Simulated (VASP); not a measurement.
Crystal: In2Ni3Se2.

```
In Se Ni
1.0
     2.71008    1.56467    4.71746
    -2.71008    1.56467    4.71746
     0.00000   -3.12933    4.71746
In Se Ni
2 2 3
Direct
  0.50000 0.50000 0.50000
  0.00000 0.00000 0.00000
  0.71721 0.71721 0.71721
  0.28279 0.28279 0.28279
  0.50000 0.00000 0.00000
  0.00000 0.50000 0.00000
  0.00000 0.00000 0.50000
```

The cell comes from a database or a generator and needn't be the stable form of this composition.

- Program: VASP 6.6.1
- Task: relaxation of cell and atoms
- Functional: PBE
- Potentials or basis: VASP PAW PBE potentials, release 54 (In, Se, Ni)
- Cutoff: 580 eV
- k mesh: 5 × 5 × 5
- Occupations: fermi-dirac, width 0.05 eV
- Spin: collinear spin, ferromagnetic start
- Starting moments: [0.0, 0.0, 0.0, 0.0, 1.0, 1.0, 1.0] μB

At the start: pressure 3.0 GPa; volume 17.15 Å³/atom.

Problem. How do energy, volume and symmetry change on relaxing?

Solution. Over 26 steps the energy falls by 4.8 meV/atom and the volume is 17.66 Å³/atom (+3.0 %); space group R-3m (No. 166, to 0.05 Å); moment 0.00 μB per cell.

The path:
| step | energy change (eV) | largest force (eV/Å) | pressure (GPa) | volume (Å³) |
| --- | --- | --- | --- | --- |
| 1 | 0.0000 | 0.3519 | 3.01 | 120.02 |
| 2 | -0.0114 | 0.4543 | -2.00 | 125.70 |
| 3 | -0.0319 | 0.1128 | 0.12 | 123.10 |
| 4 | -0.0319 | 0.1213 | 0.04 | 123.17 |
| 5 | -0.0329 | 0.0751 | 0.00 | 123.40 |
| 6 | -0.0335 | 0.0138 | -0.06 | 123.72 |
| 7 | -0.0335 | 0.0057 | -0.12 | 123.76 |
| 8 | -0.0335 | 0.0088 | -0.07 | 123.75 |
| 9 | -0.0336 | 0.0090 | 0.07 | 123.59 |
| 10 | -0.0336 | 0.0055 | 0.05 | 123.62 |
| 11 | -0.0336 | 0.0032 | 0.03 | 123.63 |
| 12 | -0.0336 | 0.0043 | -0.01 | 123.63 |
| 13 | -0.0336 | 0.0053 | -0.01 | 123.62 |
| 14 | -0.0336 | 0.0003 | 0.09 | 123.60 |
| 15 | -0.0336 | 0.0029 | 0.06 | 123.60 |
| 16 | -0.0336 | 0.0082 | 0.01 | 123.62 |
| 17 | -0.0336 | 0.0086 | 0.03 | 123.63 |
| 18 | -0.0336 | 0.0098 | 0.04 | 123.63 |
| 19 | -0.0336 | 0.0123 | 0.07 | 123.65 |
| 20 | -0.0336 | 0.0172 | -0.04 | 123.67 |
| 21 | -0.0336 | 0.0141 | -0.04 | 123.66 |
| 22 | -0.0336 | 0.0133 | -0.06 | 123.65 |
| 23 | -0.0336 | 0.0127 | -0.04 | 123.65 |
| 24 | -0.0336 | 0.0069 | 0.00 | 123.62 |
| 25 | -0.0336 | 0.0054 | -0.04 | 123.62 |
| 26 | -0.0336 | 0.0012 | 0.03 | 123.60 |

Final structure:
```
CELL_PARAMETERS angstrom
2.73057 1.57649 4.78536
-2.73057 1.57649 4.78536
0.00000 -3.15299 4.78536
ATOMIC_POSITIONS crystal
In 0.50000 0.50000 0.50000
In 0.00000 0.00000 0.00000
Se 0.71737 0.71737 0.71737
Se 0.28263 0.28263 0.28263
Ni 0.50000 0.00000 0.00000
Ni 0.00000 0.50000 0.00000
Ni 0.00000 0.00000 0.50000
```

Time and hardware: the PBE cell relaxation behind this (7 atoms in its input) took 21 min (wall time) on one MPI rank of Intel Xeon 6975P-C (Granite Rapids). The command was `mpirun -np 1 vasp_std > vasp.out`. The host was shared, so the time is rough.
